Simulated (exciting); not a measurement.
Wanted: the native input for an exciting sodium run.

- Task: single point
- Functional: PBE
- Potentials or basis: all-electron LAPW+lo, shipped species files, valence relativity iora*
- rgkmax: 9
- k mesh: 8 × 8 × 8
- Occupations: fermi-dirac, width 0.05 eV
- Spin: no spin polarisation
- gmaxvr (cutoff of density and potential): 14 1/bohr
- lmaxapw (and lmaxmat): 10
- lmaxvr: 8
- nempty: 20
- Valence relativity: iora*
- epsengy: 1e-05 Ha
- epspot: 1e-05 Ha
- maxscl: 60
- Muffin-tin radii: Se 2.0, Cu 2.0 bohr

The system is Cu2Se (Berzelianite).

```
Se Cu
1.0
     0.00000    2.92000    2.92000
     2.92000    0.00000    2.92000
     2.92000    2.92000    0.00000
Se Cu
1 2
Direct
  0.00000 0.00000 0.00000
  0.50000 0.50000 0.50000
  0.75000 0.75000 0.75000
```

The input as run:

input.xml

```xml
<input>
  <title>Cu2Se</title>
  <structure speciespath="./" tshift="false">
    <crystal scale="1">
      <basevect>0.000000000000 5.518000283907 5.518000283907</basevect>
      <basevect>5.518000283907 0.000000000000 5.518000283907</basevect>
      <basevect>5.518000283907 5.518000283907 0.000000000000</basevect>
    </crystal>
    <species speciesfile="Se.xml" rmt="2">
      <atom coord="0.000000000000 0.000000000000 0.000000000000"/>
    </species>
    <species speciesfile="Cu.xml" rmt="2">
      <atom coord="0.500000000000 0.500000000000 0.500000000000"/>
      <atom coord="0.750000000000 0.750000000000 0.750000000000"/>
    </species>
  </structure>
  <groundstate do="fromscratch" ngridk="8 8 8" rgkmax="9" gmaxvr="14" lmaxapw="10" lmaxmat="10" lmaxvr="8" xctype="GGA_PBE" stype="Fermi Dirac" swidth="0.00183747" nempty="20" ValenceRelativity="iora*" epsengy="1e-05" epspot="1e-05" maxscl="60" tforce="true" outputlevel="normal"/>
  <properties>
    <chargedensityplot>
      <plot3d>
        <box grid="21 21 21">
          <origin coord="0 0 0"/>
          <point coord="1 0 0"/>
          <point coord="0 1 0"/>
          <point coord="0 0 1"/>
        </box>
      </plot3d>
    </chargedensityplot>
    <elfplot>
      <plot3d>
        <box grid="21 21 21">
          <origin coord="0 0 0"/>
          <point coord="1 0 0"/>
          <point coord="0 1 0"/>
          <point coord="0 0 1"/>
        </box>
      </plot3d>
    </elfplot>
    <exccplot>
      <plot3d>
        <box grid="21 21 21">
          <origin coord="0 0 0"/>
          <point coord="1 0 0"/>
          <point coord="0 1 0"/>
          <point coord="0 0 1"/>
        </box>
      </plot3d>
    </exccplot>
  </properties>
</input>
```

Potentials or basis: all-electron LAPW+lo, shipped species files, valence relativity iora*.

Run with:

```sh
$ OMP_NUM_THREADS=1 exciting_smp
```

Results of the run:

- Band gap on the k mesh: none (metal or under the smearing width)
- All electrons inside the program's atomic spheres: Se 31.17; Cu 27.33, 27.36 (radii Se 2.0, Cu 2.0 bohr)

Caveat: the log's total energy holds no entropy term; the free energy is that total less TS from the occupations; the run has no spin polarisation.

It took 7.8 min on 1 thread of Arm Neoverse V1, on a shared host, peak memory 0.17 GiB.
